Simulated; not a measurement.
Runs of the program on Ni. Symmetry: P6_3/mmc, No. 194, hexagonal system. The conventional cell has a = 2.448 Å, b = 2.448 Å, c = 4.073 Å, α = 90.00°, β = 90.00°, γ = 120.00°. Ni (site symmetry -6m2) has 12 Ni at 2.45 to 2.48 Å as nearest neighbours. This isn't the form of Ni at room conditions, which is fcc.

| task | level | cutoff (eV) | pressure (GPa) | moment (μB) | V0 of scaled cells (Å³/atom) | B0 (GPa) |
| --- | --- | --- | --- | --- | --- | --- |
| equation of state | LDA | - | - | - | 10.06 | 251 |
| band structure | LDA | 323 | -11.0 | 1.24 | - | - |
| equation of state | PBEsol | - | - | - | 10.42 | (b) |
| band structure | PBEsol | 323 | -3.0 | 1.30 | - | - |
| equation of state | r2SCAN | - | - | - | 10.55 | (a) |

Alike in all rows: potentials or basis all-electron LAPW, scalar-relativistic; spin collinear, ferromagnetic start; cell as given; k mesh 12 × 12 × 7; smearing fermi-dirac 0.05 eV; basis error allowed 0.001 eV/atom.

Q: Fill in the values left out.

A: (a) 211; (b) 226.

Caveats: the cell was scaled at fixed shape and fractional positions, which overstates the stiffness of a crystal with free parameters, most of all of layers and chains (some runs).

Wall-clock times with 2 atoms in the input: LDA band structure, 21 s; PBEsol band structure, 21 s; PBEsol equation of state, 4.2 min; LDA equation of state, 4.2 min; r2SCAN equation of state, 9.3 min. They ran on 2 threads of AMD EPYC 7R43 (Zen 3) or Arm Neoverse V2. Each time covers all that its run computed. The hosts were shared, so the times are rough. The program was a development build.
